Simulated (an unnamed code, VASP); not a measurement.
## VSb2: VASP beside the unnamed code

Wanted: the spread between two codes on one cell, functional and k mesh. The two relaxations start from unlike cells of this crystal (the structure described is the unnamed code's start), so only their ends are compared.

Method: plane waves, with VASP 6.6.1 beside it; r2SCAN with rVV10, in the unnamed code.

## 1. Set-up

The structure is tetragonal, space group I4/mcm (No. 140). Conventional cell: a = 6.554 Å, b = 6.554 Å, c = 5.637 Å, α = 90.00°, β = 90.00°, γ = 90.00°. Nearest to V lie 2 V at 2.82 Å and 8 Sb at 2.85 Å. Nearest to Sb lie 4 V at 2.85 Å and 1 Sb at 2.89 Å. Farther neighbours are not listed.

## 2. The unnamed code: relaxation of cell and atoms, r2SCAN with rVV10

The unnamed code runs on its default PAW (the set named soft_2) files.

The relaxed volume is the usual yardstick between codes: in a stiff, nearly cubic crystal its relative difference is about their pressure difference at one cell divided by the bulk modulus.

File input.yaml:

```yaml
crystal:
  lattice:
    - [-3.2769, 3.2769, 2.8183]
    - [3.2769, -3.2769, 2.8183]
    - [3.2769, 3.2769, -2.8183]
  atoms:
    - { symbol: V, position: [0.25, 0.25, 0.0], spin: 2.0 }
    - { symbol: V, position: [0.75, 0.75, 0.0], spin: 2.0 }
    - { symbol: Sb, position: [0.65568, 0.15568, 0.81136] }
    - { symbol: Sb, position: [0.15568, 0.34432, 0.5] }
    - { symbol: Sb, position: [0.34432, 0.84432, 0.18864] }
    - { symbol: Sb, position: [0.84432, 0.65568, 0.5] }
kpoints:
  mp_grid: { grid: [8, 8, 8] }
hamiltonian:
  xc: r2scan
  dispersion: rvv10
scf:
  occupations: { method: gaussian, width: 0.1 }
output:
  forces: true
  stress: true
  eigenvalues: true
  populations: true
magnetization:
  spin_polarized: true
relax:
  adjacent_minimum: "off"
  f_tol: 0.005
  max_steps: 60
  cell: { stress_tol: 0.03 }
```

Command:

```sh
dft run input.yaml --threads 4 --pin off --max-ram 16384MiB --backend cpu --events-out ev --progress --plain --runs-dir out
```

Numbers of over 12 decimals in the logs are rounded to 6 here.

The log of the run:

```text
Engine: dft, aarch64-unknown-linux-gnu
Pseudopotentials: kind: paw
Pseudopotential: V, paw, valence charge 13, recommended cutoff 500 eV (meta_gga), V.paw
Pseudopotential: Sb, paw, valence charge 15, recommended cutoff 500 eV (meta_gga), Sb.paw
Functional definition: r2SCAN+rVV10
  parameter k0 = 0.174
  parameter k1 = 0.065
  parameter a1 = 4.9479
  exchange = r2scan_x(k0 = k0, k1 = k1, a1 = a1)
  correlation = r2scan_c + rvv10(11.95, 0.0093)
Crystal: 6 atoms, lattice volume = 121.052 Å³
Basis set: ecut = 500 eV, 3039 PW (Γ), exchange–correlation on 180×180×180 points (64 copies of the dense FFT grid, shifted against one another)
Bands: 54, of which v1, the nominal top of the filled ones, is band 43 counted from 1 (42 counted from 0)
Symmetry: 16 space group operations
Space group: I4/mcm (ITA 140), of the structure as read, at distance tolerance 4.9e-5 Å
Magnetic group: BNS 140.541 (UNI 1201), of the structure as read, at distance tolerance 4.9e-5 Å
k-points: 59 of 512
Non-local potential: V, projectors of the file, l = 0: 3, l = 1: 2, l = 2: 3, l = 3: 1
Non-local potential: Sb, projectors of the file, l = 0: 2, l = 1: 2, l = 2: 2, l = 3: 2
PAW form: soft (Blöchl's): semilocal exchange-correlation on the pseudo side does not see the compensation charge
rVV10 density: all electrons in the spheres
PAW frozen core: V, regenerated for the run's functional (the file was generated under x = pbe(κ = 0.804, μ = 0.219515), c = pbe(β = 0.066725))
PAW frozen core: Sb, regenerated for the run's functional (the file was generated under x = pbe(κ = 0.804, μ = 0.219515), c = pbe(β = 0.066725))
PAW one-centre angular grid: V, 590 points (default); XC on 160 Gauss nodes
PAW one-centre angular grid: Sb, 590 points (default); XC on 160 Gauss nodes
Initial density: superposition of atomic densities (chi_scale 0.1, normalization cell)
Starting moments: Σ|m| = 4 μB on 2 of 6 sites
Initial wavefunctions: pseudopotential atomic-orbital guess
Functional: x = r2scan, c = r2scan + rvv10(b = 11.95, C = 0.0093); τ floored in thin density (d = 2e-4 eV/Å³)
iter 1 solved again at ethr=2.07e-3 eV; its pass at ethr=3.10e-3 eV (dr2=1.78e0 eV) is discarded
SCF iter   1: F=—  HF=-31820.936820 eV  |F-HF|=—  |Δ(HF+E_count)|=         —  Δρ=2.56e-2 (↑2.56e-2 ↓1.77e-2)  dr2=2.12e0  dr2_τ=1.57e-2  dr2_m=2.29e-1  M=2.806 μB ∫|m|=3.719 μB  β_m=1.00  ethr=2.07e-3  ⟨swp⟩=2.8  Hψ=33492  notcnv=0
Mixer restart at iter 1: flushing history
preconditioner: auto → Kerker (q_TF=auto, 2.577 Å⁻¹)  [metal: Δε(μ)=0.005 eV  Ē_g=7.413 eV  σ=0.100 eV  W_gap=0.03  n_scr=34 (ndim 8)  ℏωp=18.5 eV  f_vac=0.000  D(μ)=5.94/eV (n_scr^D=54)]
spin=Collinear: Kerker preconditioning applied to the charge; magnetization (m = ρ↑ − ρ↓) channel mixes plain (no charge-response kernel on spin).
SCF iter   2: F=—  HF=-31820.925822 eV  |F-HF|=—  |Δ(HF+E_count)|=   1.10e-2  Δρ=1.23e-2 (↑1.23e-2 ↓1.23e-2)  dr2=1.59e0  dr2_τ=2.43e-3  dr2_m=3.89e-3  M=2.540 μB ∫|m|=3.813 μB  β_m=1.00  ethr=2.07e-3  ⟨swp⟩=2.9  Hψ=10225  notcnv=0  defer=377  κ⁻¹=1.0e0(r=1)
SCF iter   3: F=—  HF=-31821.425835 eV  |F-HF|=—  |Δ(HF+E_count)|=   5.00e-1  Δρ=1.14e-2 (↑1.03e-2 ↓1.14e-2)  dr2=1.47e0  dr2_τ=1.06e-3  dr2_m=2.31e-3  M=2.415 μB ∫|m|=3.757 μB  β_m=1.00  ethr=1.85e-3  ⟨swp⟩=2.0  Hψ=7998  notcnv=0  defer=468  κ⁻¹=3.4e-2(r=2)
SCF iter   4: F=—  HF=-31821.905538 eV  |F-HF|=—  |Δ(HF+E_count)|=   4.80e-1  Δρ=7.48e-3 (↑6.19e-3 ↓7.48e-3)  dr2=7.48e-1  dr2_τ=4.80e-4  dr2_m=3.22e-3  M=2.226 μB ∫|m|=3.499 μB  β_m=1.00  ethr=1.71e-3  ⟨swp⟩=2.1  Hψ=8049  notcnv=0  defer=486  κ⁻¹=2.5e-2(r=3)
SCF iter   5: F=—  HF=-31821.306080 eV  |F-HF|=—  |Δ(HF+E_count)|=   5.99e-1  Δρ=6.05e-3 (↑6.05e-3 ↓4.62e-3)  dr2=7.62e-2  dr2_τ=2.07e-3  dr2_m=1.63e-3  M=2.010 μB ∫|m|=2.961 μB  β_m=1.00  ethr=8.69e-4  ⟨swp⟩=3.0  Hψ=10240  notcnv=0  defer=439  κ⁻¹=1.7e-3(r=4)
SCF iter   6: F=—  HF=-31821.778589 eV  |F-HF|=—  |Δ(HF+E_count)|=         —  Δρ=8.80e-3 (↑8.80e-3 ↓3.01e-3)  dr2=5.72e-2  dr2_τ=1.64e-3  dr2_m=3.39e-2  M=1.789 μB ∫|m|=2.612 μB  β_m=1.00  ethr=8.86e-5  ⟨swp⟩=2.0  Hψ=12202  notcnv=0  defer=438
Mixer restart at iter 6: flushing history
SCF iter   7: F=—  HF=-31821.852397 eV  |F-HF|=—  |Δ(HF+E_count)|=   7.38e-2  Δρ=6.47e-3 (↑6.47e-3 ↓1.73e-3)  dr2=5.47e-2  dr2_τ=8.22e-4  dr2_m=1.35e-2  M=1.651 μB ∫|m|=2.348 μB  β_m=1.00  ethr=6.65e-5  ⟨swp⟩=2.0  Hψ=8158  notcnv=0  defer=443  κ⁻¹=1.0e0(r=1)
SCF iter   8: F=—  HF=-31821.924248 eV  |F-HF|=—  |Δ(HF+E_count)|=   7.19e-2  Δρ=3.84e-3 (↑3.84e-3 ↓1.46e-3)  dr2=3.65e-2  dr2_τ=2.09e-4  dr2_m=3.79e-3  M=1.358 μB ∫|m|=1.895 μB  β_m=1.00  ethr=6.36e-5  ⟨swp⟩=2.0  Hψ=12535  notcnv=0  defer=437  κ⁻¹=1.1e-1(r=2)
[...]
SCF iter  10: F=—  HF=-31821.948891 eV  |F-HF|=—  |Δ(HF+E_count)|=  1.27e-10  Δρ=1.09e-7 (↑1.09e-7 ↓9.00e-8)  dr2=3.40e-11  dr2_τ=7.70e-13  dr2_m=8.25e-13  M=0.905 μB ∫|m|=1.296 μB  β_m=1.00  ethr=1.00e-12  ⟨swp⟩=2.0  Hψ=7478  notcnv=0  κ⁻¹=4.9e-6(r=8)
SCF iter  11: F=—  HF=-31821.948891 eV  |F-HF|=—  |Δ(HF+E_count)|=  5.68e-10  Δρ=7.94e-8 (↑7.94e-8 ↓3.94e-8)  dr2=6.78e-12  dr2_τ=2.01e-13  dr2_m=2.93e-12  M=0.905 μB ∫|m|=1.296 μB  β_m=1.00  ethr=1.00e-12  ⟨swp⟩=2.0  Hψ=7471  notcnv=0  κ⁻¹=1.9e-6(r=8)
SCF iter  12: F=—  HF=-31821.948891 eV  |F-HF|=—  |Δ(HF+E_count)|=  4.37e-11  Δρ=3.44e-8 (↑2.02e-8 ↓3.44e-8)  dr2=1.39e-12  dr2_τ=6.29e-14  dr2_m=6.02e-13  M=0.905 μB ∫|m|=1.297 μB  β_m=1.00  ethr=1.00e-12  ⟨swp⟩=1.9  Hψ=6761  notcnv=0  κ⁻¹=1.2e-5(r=8)
SCF iter  13: F=-31821.948891 eV  HF=-31821.948891 eV  |F-HF|=0.00e0  |Δ(HF+E_count)|=  3.64e-12  Δρ=1.00e-7 (↑1.00e-7 ↓1.91e-8)  dr2=1.77e-11  dr2_τ=2.23e-13  dr2_m=3.52e-12  M=0.905 μB ∫|m|=1.297 μB  ethr=1.00e-12  ⟨swp⟩=4.0  Hψ=21579  notcnv=0
SCF 6 converged in 13 iterations: F = -31821.948891 eV  dr2 = 1.77e-11
relax step   6: F+E_penalty+E_count = -31821.94889061 eV  Δ(F+E_penalty+E_count) = +3.069e-4 eV  max|allowed force component| = 8.016e-5 eV/Å  Δτ_max = 0.0000 Å  P = -0.004 GPa  Ω = 119.312 Å³  stress off target by 8.29e-3 GPa  SCF on the basis re-selected at this cell (its energy is not comparable with the rows above)  (13 SCF iters)
basis re-selected at this cell: Δ(F+E_penalty+E_count) = +3.069e-4 eV, ΔP = -0.004 GPa vs the last step (what re-selecting the basis moved, of the pressure what is left beyond the Pulay correction that the steps carried, after the strain that the cell walked since its last selection, with what the two solves' SCF thresholds leave and, on support functions, any second-order correction that the steps lacked; it is no m [...]
an SCF from antiferromagnetic starting moments (-2.00, 2.00, 0.00, 0.00, 0.00, 0.00 Bohr magnetons, atom by atom) was not made, so that it is not known whether that order lies lower: the deck asks for what bars it, or types moments that do (magnetization.spin_polarized, in the input reference, names some of the keys), or the run goes by scf.lower_state_search: light, the default, which as a rule tries one only behind [...]
SCF converged after 13 iterations
Stability not checked: this state was not tested for a lower state beside it, because the mixer in use, unlike msr1, does not test its closes by its own steps (another_mixer; see scf.mixing.algorithm and scf.lower_state_search)
Magnetization: 0.9051 μB (43.4526 up, 42.5474 down)
Absolute magnetization: 1.3009 μB (∫|ρ↑−ρ↓|, with the PAW one-centre terms)
Spin contamination: 0.0430 ħ² per cell (⟨S²⟩ above its minimum at these occupations)
Per-site moments (μB) at R_I (Å): [(0.492117, 1.149230), (0.492117, 1.149230), (-0.031686, 1.170558), (-0.031686, 1.170558), (-0.031686, 1.170558), (-0.031686, 1.170558)]
Free energy (F): -31821.948891 eV
Harris-Foulkes:  -31821.948891 eV  (|F-HF|=0.00e0)
Internal energy: -31821.931015 eV  (E = F + TS)
E sigma→0 (E₀):  -31821.939953 eV
Entropy (-TS):   -0.017876 eV (-2.979 meV/atom)
Fermi energy:    15.029490 eV
--- Per-component energies (eV) ---
  E_band       = -810.332776
  E_kinetic    = 1505.555634
  E_local      = -7247.275629  (includes V_loc(G=0)·N_el)
  E_nonlocal   = 1369.286774
  E_hartree    = 3371.278877
  E_xc         = -756.290494
  E_vxc        = -781.958617  (∫ρ·V_xc dr)
  E_paw        = -20658.683987  (= ΣΔE_a)
  E_vpaw       = -2450.620675  (= ΣTr[D̂ρ^β])
  E_aug_tail   = 0.000238  (compensation charges beyond the density's cutoff)
  E_vtau       = 52.121571  (kinetic-family band-sum trace: ∫τ·v_τ [+ j·A + Jᵃ·Aᵃ] dr)
  E_ewald      = -9407.295014
  E_core_change = 1.492586  (= ΣΔE_core)
  E_smearing   = -0.017876  (= −TS)
  E_closure    = -0.000000  (closes the sum)
  Σ components = -31821.948891   (vs F -31821.948891, Δ=0.00e0)
--- Forces (eV/Å), atoms counted from 1 ---
  atom   1  V      0.00000000     0.00000000     0.00000000
  atom   2  V     -0.00000000    -0.00000000     0.00000000
  atom   3  Sb     0.00008016     0.00008016     0.00000000
  atom   4  Sb    -0.00008016     0.00008016     0.00000000
  atom   5  Sb    -0.00008016    -0.00008016     0.00000000
  atom   6  Sb     0.00008016    -0.00008016     0.00000000
  max |Σ_I F_I| component: 1.73e-18 eV/Å
--- Stress (GPa, compression-positive) ---
       -0.002477      -0.000000       0.000000
       -0.000000      -0.002477       0.000000
        0.000000      -0.000000      -0.008288
  P = ⅓ Tr σ = -0.0044 GPa (-0.044 kbar)
--- Band table (eV; the first three rows and the last of 118) ---
  k-point 0 ↑: bands = [... 39 lower, 11.8249, 12.6550, 13.0215, 14.3677, 14.5752, 15.8341, 15.8341, 15.9555, ... 7 higher]
  k-point 1 ↑: bands = [... 39 lower, 11.9302, 12.5439, 12.9484, 14.5125, 14.8462, 15.6785, 15.8965, 15.9587, ... 7 higher]
  k-point 2 ↑: bands = [... 39 lower, 12.5262, 12.7237, 12.7618, 14.5212, 15.5021, 15.7587, 15.7668, 15.9759, ... 7 higher]
  k-point 58 ↓: bands = [... 39 lower, 14.1314, 14.1830, 15.1686, 15.3272, 15.4391, 15.4391, 16.6225, 16.6225, ... 7 higher]
--- Relaxed structure (5 steps of the walk, 4 accepted, 1 SCFs on fresh bases) ---
  F+E_penalty+E_count = -31821.94889061 eV   max|allowed force component| = 8.016e-5 eV/Å   (the final SCF, on the basis selected at the relaxed cell)
  cell:  # Å, volume = 119.3119 Å³
    - [-3.272054, 3.272054, 2.786011]
    - [3.272054, -3.272054, 2.786011]
    - [3.272054, 3.272054, -2.786011]
  atoms:
    - { symbol: V, position: [0.25, 0.25, 0] }
    - { symbol: V, position: [0.750000, 0.750000, 0] }
    - { symbol: Sb, position: [0.655864, 0.155864, 0.811728] }
    - { symbol: Sb, position: [0.155864, 0.344136, 0.500000] }
    - { symbol: Sb, position: [0.344136, 0.844136, 0.188272] }
    - { symbol: Sb, position: [0.844136, 0.655864, 0.500000] }
--- Löwdin populations: 6 sites ---
  site symbol       q [e]    m [muB]
     0      V     12.6688     0.5710
     1      V     12.6688     0.5710
     2     Sb     15.0491    -0.0629
     3     Sb     15.0491    -0.0629
     4     Sb     15.0491    -0.0629
     5     Sb     15.0491    -0.0629
  spilling = 0.005419 (of n_electrons = 86.000000)
```

The job ended after 4.7 min (4 threads of Arm Neoverse V1, shared host; peak memory 1.5 GiB).

(Continued in part 2 of 2.)

[Lines on the potential files, build, host, timing and source positions are cut from VASP's logs without a mark.]

[Logs are printed without paths, hosts, clocks, repeated set-up lines and the standing remarks that a program may print on its own settings, such as how far it seeks lower states.]

[Hosts, paths, dates, database ids (printed as entryN), source tags and the programs' standing remarks are cut or masked in the printed files.]

[VASP runs that did not converge can be left out without a line of their own.]
